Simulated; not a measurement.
The geometry is COD entry 9009187, unchecked; take it as a test cell. It differs from other determinations.

A run of the program printed the following.

```
Th: projections on atomic orbitals take those of the free atom 1s2 2s2 2p6 3s2 3p6 3d10 4s2 4p6 4d10 4f14 5s2 5p6 5d10 5f0 6s2 6p6 6d2 7s2, of charge +0.00 (hamiltonian.pseudopotentials.projection_atoms)
Te: projections on atomic orbitals take those of the free atom 1s2 2s2 2p6 3s2 3p6 3d10 4s2 4p6 4d10 5s2 5p4, of charge +0.00 (hamiltonian.pseudopotentials.projection_atoms)
O: projections on atomic orbitals take those of the free atom 1s2 2s2 2p4, of charge +0.00 (hamiltonian.pseudopotentials.projection_atoms)
LAPW: plane waves up to 8.378 Å⁻¹, error target 1.0e-3 eV per atom; small_component_spin mean_spin; O in spheres of 1.116 Å, 6 of its electrons in bands, Dirac shells []; Te in spheres of 1.362 Å, 24 of its electrons in bands, Dirac shells []; Th in spheres of 1.351 Å, 44 of its electrons in bands, Dirac shells []
Engine: dft
Pseudopotentials: kind: all_electron
Pseudopotential: Th, LAPW, valence charge 44, Koelling and Harmon's equation, gaussian nucleus
Pseudopotential: Te, LAPW, valence charge 24, Koelling and Harmon's equation, gaussian nucleus
Pseudopotential: O, LAPW, valence charge 6, Koelling and Harmon's equation, gaussian nucleus
Functional definition: PBE
  parameter kappa = 0.804
  parameter beta = 0.06672455060314922
  exchange = pbe_x(kappa = kappa, mu = beta*pi^2/3)
  correlation = pbe_c(beta = beta)
Crystal: 6 atoms, lattice volume = 128.015 Å³
Basis set: ecut = 267.45476464460324 eV, 1277 PW (Γ), exchange–correlation at level 2
Bands: 89, of which v1, the nominal top of the filled ones, is band 74 counted from 1 (73 counted from 0)
Symmetry: 16 space group operations
Space group: P4/nmm (ITA 129), of the structure as read, at distance tolerance 5.0e-5 Å
k-points: 20 of 108
Non-local potential: Th, projectors of the file, none
Non-local potential: Te, projectors of the file, none
Non-local potential: O, projectors of the file, none
Initial density: superposition of atomic densities (chi_scale 0.1, normalization cell, long waves kept (reshape's long-wave potential 0.20 eV rms))
Initial wavefunctions: plane waves of lowest kinetic energy (no species holds an atomic orbital)
Functional: x = pbe(κ = 0.804, μ = 0.2195149727645171), c = pbe(β = 0.06672455060314922)
iter 1 solved again at ethr=4.65e-3 eV; its pass at ethr=1.00e-1 eV (dr2=6.88e0 eV) is discarded
SCF iter   1: F=—  HF=-1812485.101444 eV  |F-HF|=—  |Δ(HF+E_count)|=         —  Δρ=5.42e-2  dr2=6.88e0  ethr=4.65e-3  ⟨swp⟩=2.0  Hψ=11046  notcnv=0
preconditioner: auto → Resta (q_TF=auto, 2.795 Å⁻¹)  ε∞=4.4  [insulator: Δε(μ)=0.198 eV  Ē_g=11.304 eV  σ=0.010 eV  W_gap=0.63  n_scr=46 (ndim 8)  ℏωp=20.8 eV  f_vac=0.000  D(μ)=1.22/eV (n_scr^D=2)  ε∞_Penn≈4.4]
iter 2 solved again at ethr=4.02e-4 eV; its pass at ethr=4.65e-3 eV (dr2=5.95e-1 eV) is discarded
SCF iter   2: F=—  HF=-1812482.551992 eV  |F-HF|=—  |Δ(HF+E_count)|=    2.55e0  Δρ=1.72e-2  dr2=5.95e-1  ethr=4.02e-4  ⟨swp⟩=2.0  Hψ=9396  notcnv=0
SCF iter   3: F=—  HF=-1812481.743406 eV  |F-HF|=—  |Δ(HF+E_count)|=   8.09e-1  Δρ=1.89e-2  dr2=6.58e-1  ethr=4.02e-4  ⟨swp⟩=3.0  Hψ=5683  notcnv=0
SCF iter   4: F=—  HF=-1812481.689880 eV  |F-HF|=—  |Δ(HF+E_count)|=         —  Δρ=4.71e-3  dr2=4.66e-2  ethr=4.02e-4  ⟨swp⟩=2.9  Hψ=5265  notcnv=0
the basis was enlarged: its passes take 972.8 KiB over the memory plan, 2 of 2 planned eigensolver slots
SCF iter   5: F=—  HF=-1812481.684209 eV  |F-HF|=—  |Δ(HF+E_count)|=   5.67e-3  Δρ=3.05e-3  dr2=1.89e-2  ethr=3.15e-5  ⟨swp⟩=3.0  Hψ=5712  notcnv=0
SCF iter   6: F=—  HF=-1812481.676800 eV  |F-HF|=—  |Δ(HF+E_count)|=   7.41e-3  Δρ=8.15e-4  dr2=1.50e-3  ethr=1.28e-5  ⟨swp⟩=3.0  Hψ=5712  notcnv=0
SCF iter   7: F=—  HF=-1812481.676899 eV  |F-HF|=—  |Δ(HF+E_count)|=   9.89e-5  Δρ=5.68e-4  dr2=6.90e-4  ethr=1.01e-6  ⟨swp⟩=2.0  Hψ=5266  notcnv=0
SCF iter   8: F=—  HF=-1812481.676702 eV  |F-HF|=—  |Δ(HF+E_count)|=   1.97e-4  Δρ=1.01e-4  dr2=1.72e-5  ethr=4.66e-7  ⟨swp⟩=3.0  Hψ=5383  notcnv=0
SCF iter   9: F=—  HF=-1812481.676715 eV  |F-HF|=—  |Δ(HF+E_count)|=   1.28e-5  Δρ=7.88e-5  dr2=1.49e-5  ethr=1.16e-8  ⟨swp⟩=3.0  Hψ=5464  notcnv=0
SCF iter  10: F=—  HF=-1812481.676710 eV  |F-HF|=—  |Δ(HF+E_count)|=   4.84e-6  Δρ=1.30e-5  dr2=6.33e-7  ethr=1.01e-8  ⟨swp⟩=2.0  Hψ=5262  notcnv=0
SCF iter  11: F=-1812481.676710 eV  HF=-1812481.676710 eV  |F-HF|=2.82e-8  |Δ(HF+E_count)|=   1.32e-7  Δρ=3.11e-6  dr2=1.34e-8  ethr=4.27e-10  ⟨swp⟩=3.0  Hψ=5432  notcnv=0
SCF 1 converged in 11 iterations: F = -1812481.676710 eV  dr2 = 1.34e-8
NSCF: frozen V_eff on 65 k-points
SCF converged after 11 iterations
Free energy (F): -1812481.676710 eV
Harris-Foulkes:  -1812481.676710 eV  (|F-HF|=2.82e-8)
Internal energy: -1812481.676381 eV  (E = F + TS)
E sigma→0 (E₀):  -1812481.676545 eV
Entropy (-TS):   -0.000329 eV (-0.055 meV/atom)
Fermi energy:    17.778683 eV
--- Per-component energies (eV) ---
  E_band       = -14629.415798
  E_kinetic    = 2112384.379557
  E_xc         = -34930.014431
  E_electrostatic = -3889936.041506  (all electrons and nuclei)
  E_smearing   = -0.000329  (= −TS)
  E_closure    = 0.000000  (closes the sum)
  E_atoms      = -1812435.443868  (free atoms, spherical and without spin; not in F)
  Σ components = -1812481.676710   (vs F -1812481.676710, Δ=0.00e0)
  Basis errors (estimates in eV, not in F): energy 5.1e-4 per atom: plane waves 4.7e-4 (2.5e-4 summed), levels above the bands 6.3e-129, relativity 9.4e-8, radial functions 4.2e-5, core shells 4.8e-7; eigenvalues (radial functions only) 2.9e-6; not estimated: angular momenta, meshes, grids; target (lapw.basis_error) 1.0e-3; muffin-tin radii O 1.116 Å, Te 1.362 Å, Th 1.351 Å
--- Forces (eV/Å), atoms counted from 1 ---
  atom   1  Th     0.00000000     0.00000000    -1.37789475
  atom   2  Th     0.00000000     0.00000000     1.37789475
  atom   3  Te     0.00000000     0.00000000    -0.07750449
  atom   4  Te     0.00000000     0.00000000     0.07750449
  atom   5  O      0.00000000     0.00000000     0.00000000
  atom   6  O      0.00000000     0.00000000    -0.00000000
  max |Σ_I F_I| component: 2.08e-16 eV/Å
--- Stress (GPa, compression-positive) ---
        1.361473       0.000000       0.000000
        0.000000       1.361473       0.000000
        0.000000       0.000000       0.483347
  P = ⅓ Tr σ = 1.0688 GPa (10.688 kbar)
--- Band table (eV; the first three rows and the last of 20) ---
  k-point 0: bands = ["-304.6884", "-304.6884", "-304.6855", "-304.6855", "-304.6855", "-304.6855", "-304.6801", "-304.6801", "-304.6801", "-304.6801", "-304.6764", "-304.6764", "-304.6756", "-304.6756", "-257.9438", "-257.9438", "-165.7309", "-165.7309", "-165.7309", "-165.7309", "-165.7288", "-165.7288", "-141.1511", "-141.1511", "-91.1981", "-91.1981", "-91.1980", "-91.1980", "-91.1832", "-91.1831", "-66.3345", "-66.3345", "-66.3331", "-66.3331", "-66.3307", "-66.3306", "-66.3263", "-66.3263", "-66.3262", "-66.3262", "-21.8938", "-21.8353", "-18.5640", "-18.5508", "-18.5504", "-18.5443", "-18.5443", "-18.5434", "-18.5386", "-18.5330", "-18.5330", "-18.5318", "-2.6649", "-0.9232", "0.0594", "0.0594", "0.2663", "0.3751", "0.3751", "1.5557", "6.0298", "7.3216", "12.3434", "12.3601", "12.3860", "12.3860", "13.7661", "13.7661", "13.9577", "15.3889", "15.3889", "17.0484", "17.7609", "17.7758", "17.7758", "18.8421", "19.4294", "19.6158", "19.8182", "19.8182", "19.9475", "19.9988", "19.9988", "20.2003", "20.2394", "20.4712", "20.6177", "20.6177", "20.7150"]
  k-point 1: bands = ["-304.6884", "-304.6884", "-304.6855", "-304.6855", "-304.6855", "-304.6855", "-304.6801", "-304.6801", "-304.6801", "-304.6801", "-304.6764", "-304.6764", "-304.6756", "-304.6756", "-257.9438", "-257.9438", "-165.7309", "-165.7309", "-165.7309", "-165.7309", "-165.7288", "-165.7288", "-141.1511", "-141.1511", "-91.1981", "-91.1981", "-91.1980", "-91.1980", "-91.1832", "-91.1831", "-66.3345", "-66.3345", "-66.3331", "-66.3331", "-66.3307", "-66.3306", "-66.3263", "-66.3263", "-66.3262", "-66.3262", "-21.8937", "-21.8354", "-18.5640", "-18.5508", "-18.5504", "-18.5443", "-18.5443", "-18.5434", "-18.5387", "-18.5330", "-18.5330", "-18.5318", "-2.6558", "-0.9232", "0.0641", "0.0641", "0.1745", "0.3700", "0.3700", "1.6797", "5.9197", "7.4650", "11.7904", "12.3379", "12.4236", "12.4236", "13.6502", "13.6502", "14.8094", "15.6180", "15.6180", "16.3955", "17.4644", "17.4644", "18.0123", "18.5728", "19.6294", "19.6723", "19.8868", "19.9794", "19.9794", "20.0453", "20.0453", "20.1375", "20.3079", "20.5589", "20.6070", "20.6070", "20.6910"]
  k-point 2: bands = ["-304.6884", "-304.6884", "-304.6855", "-304.6855", "-304.6855", "-304.6855", "-304.6801", "-304.6801", "-304.6801", "-304.6801", "-304.6764", "-304.6764", "-304.6756", "-304.6756", "-257.9438", "-257.9438", "-165.7309", "-165.7309", "-165.7309", "-165.7309", "-165.7288", "-165.7288", "-141.1511", "-141.1511", "-91.1981", "-91.1981", "-91.1980", "-91.1980", "-91.1832", "-91.1831", "-66.3345", "-66.3345", "-66.3331", "-66.3331", "-66.3307", "-66.3306", "-66.3263", "-66.3263", "-66.3262", "-66.3262", "-21.8856", "-21.8348", "-18.5639", "-18.5534", "-18.5495", "-18.5434", "-18.5434", "-18.5421", "-18.5380", "-18.5339", "-18.5332", "-18.5317", "-2.6617", "-1.4198", "0.0944", "0.1813", "0.2551", "0.3690", "0.5013", "1.7299", "6.1223", "7.4073", "12.2172", "12.4434", "12.4535", "12.5216", "13.5803", "13.6233", "14.4643", "14.8695", "15.3528", "16.6818", "17.1102", "17.2946", "18.3998", "19.1870", "19.2965", "19.7706", "19.8082", "19.8317", "19.9238", "19.9850", "20.0203", "20.3400", "20.3794", "20.4375", "20.6385", "20.6532", "20.6776"]
  k-point 19: bands = ["-304.6884", "-304.6884", "-304.6855", "-304.6855", "-304.6855", "-304.6855", "-304.6801", "-304.6801", "-304.6801", "-304.6801", "-304.6764", "-304.6764", "-304.6756", "-304.6756", "-257.9438", "-257.9438", "-165.7309", "-165.7309", "-165.7309", "-165.7309", "-165.7288", "-165.7288", "-141.1511", "-141.1511", "-91.1981", "-91.1981", "-91.1980", "-91.1980", "-91.1831", "-91.1831", "-66.3345", "-66.3345", "-66.3330", "-66.3330", "-66.3307", "-66.3307", "-66.3263", "-66.3263", "-66.3262", "-66.3262", "-21.8302", "-21.8302", "-18.5572", "-18.5572", "-18.5464", "-18.5464", "-18.5424", "-18.5424", "-18.5336", "-18.5336", "-18.5325", "-18.5325", "-2.7174", "-2.7174", "-0.0285", "-0.0285", "0.0421", "0.0421", "2.0046", "2.0046", "7.0504", "7.0504", "11.9989", "11.9989", "13.1186", "13.1186", "13.8456", "13.8456", "13.9108", "13.9108", "15.5295", "15.5295", "15.8842", "15.8842", "19.5970", "19.5970", "19.8264", "19.8264", "19.8612", "19.8612", "20.1559", "20.1559", "20.4074", "20.4074", "20.5538", "20.5538", "20.6709", "20.6709", "21.5636"]
--- Löwdin populations: 6 sites ---
  site symbol       q [e]
     0     Th     89.3267
     1     Th     89.3267
     2     Te     52.0642
     3     Te     52.0642
     4      O      8.5337
     5      O      8.5337
  spilling = 0.000502 (of n_electrons = 300.000000)
```

The cell and starting positions:

```
CELL_PARAMETERS angstrom
4.11800 0.00000 0.00000
0.00000 4.11800 0.00000
0.00000 0.00000 7.54900
ATOMIC_POSITIONS crystal
Th 0.00000 0.50000 0.18000
Th 0.50000 0.00000 0.82000
Te 0.00000 0.50000 0.63000
Te 0.50000 0.00000 0.37000
O 0.00000 0.00000 0.00000
O 0.50000 0.50000 0.00000
```

Parts of the input that the log doesn't repeat:

```yaml
  band_path:
    path:
      - [0.0, 0.0, 0.0]
      - [0.0, 0.5, 0.0]
      - [0.5, 0.5, 0.0]
      - [0.0, 0.0, 0.0]
      - [0.0, 0.0, 0.5]
      - [0.0, 0.5, 0.5]
      - [0.5, 0.5, 0.5]
      - [0.0, 0.0, 0.5]
      - [0.0, 0.5, 0.0]
    npoints: 8
output:
  forces: true
  stress: true
  eigenvalues: true
  populations: true
  dos: { projected: true, de: 0.2, e_range: [-14, 8] }
```

Question: Write the input that produced this log.

Answer: 
```yaml
crystal:
  lattice:
    - [4.118, 0.0, 0.0]
    - [0.0, 4.118, 0.0]
    - [0.0, 0.0, 7.549]
  atoms:
    - { symbol: Th, position: [0.0, 0.5, 0.18] }
    - { symbol: Th, position: [0.5, 0.0, 0.82] }
    - { symbol: Te, position: [0.0, 0.5, 0.63] }
    - { symbol: Te, position: [0.5, 0.0, 0.37] }
    - { symbol: O, position: [0.0, 0.0, 0.0] }
    - { symbol: O, position: [0.5, 0.5, 0.0] }
kpoints:
  mp_grid: { grid: [6, 6, 3] }
  band_path:
    path:
      - [0.0, 0.0, 0.0]
      - [0.0, 0.5, 0.0]
      - [0.5, 0.5, 0.0]
      - [0.0, 0.0, 0.0]
      - [0.0, 0.0, 0.5]
      - [0.0, 0.5, 0.5]
      - [0.5, 0.5, 0.5]
      - [0.0, 0.0, 0.5]
      - [0.0, 0.5, 0.0]
    npoints: 8
scf:
  occupations: { method: fermi_dirac, width: 0.01 }
hamiltonian:
  xc: pbe
  pseudopotentials: { kind: all_electron, lapw: { basis_error: 0.001 } }
output:
  forces: true
  stress: true
  eigenvalues: true
  populations: true
  dos: { projected: true, de: 0.2, e_range: [-14, 8] }
```
This is the input that was run; digits and keys that the log doesn't show could differ in an equivalent one.

Time and hardware: the run behind this (6 atoms in its input) needed 81 s of wall time on 2 threads (processor not recorded). The program was a development build.
